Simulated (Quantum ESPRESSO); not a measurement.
MnI2: zone-centre phonons under several settings

```
I Mn
1.0
     4.16000    0.00000    0.00000
    -2.08000    3.60267    0.00000
     0.00000    0.00000    6.82000
I Mn
2 1
Cartesian
  2.0800 1.2009 5.1150
  0.0000 2.4018 1.7050
  0.0000 0.0000 0.0000
```

All runs used Quantum ESPRESSO 7.5; k mesh 6 × 6 × 4, shifted; relaxed cell; collinear spin, ferromagnetic start; cutoff 612 eV; occupations smeared at first, fixed for the response.

```csv
level,potentials,volume (Å³/atom),lowest optical mode without the field (cm⁻¹),highest optical mode without the field (cm⁻¹),sum of the Born charges (e)
PBEsol,GBRV 1.5 PBEsol,?,?,?,?
LDA,GBRV 1.5 LDA,30.41,69,185,-0.09
```

**Question.** What stands in the row left open?

**Answer.** Volume 32.82 Å³/atom; lowest optical mode without the field 63 cm⁻¹; highest optical mode without the field 183 cm⁻¹; sum of the Born charges -0.07 e.

Caveats: the layers were relaxed without a dispersion term, so their spacing and the soft interlayer modes are unreliable; this functional lacks dispersion, which binds the layers, so the pressure and a relaxed spacing across them are unreliable (some runs).

For the row left open. Caveat: the mesh is thin for the dielectric tensor, Born charges and intensities, which usually come out too large; the layers were relaxed without a dispersion term, so their spacing and the soft interlayer modes are unreliable; the Born charges break their sum rule by 0.07 e, a sign of too thin a mesh; this functional lacks dispersion, which binds the layers, so the pressure and a relaxed spacing across them are unreliable.

Wall times: LDA phonon run, 46 min on 4 MPI ranks of AMD EPYC (Zen 3); PBEsol phonon run, 51 min on 4 MPI ranks of Intel Xeon at 2.5 GHz (Skylake/Cascade Lake). Each time covers all that its run computed. The hosts were shared with other jobs, which can slow a run.
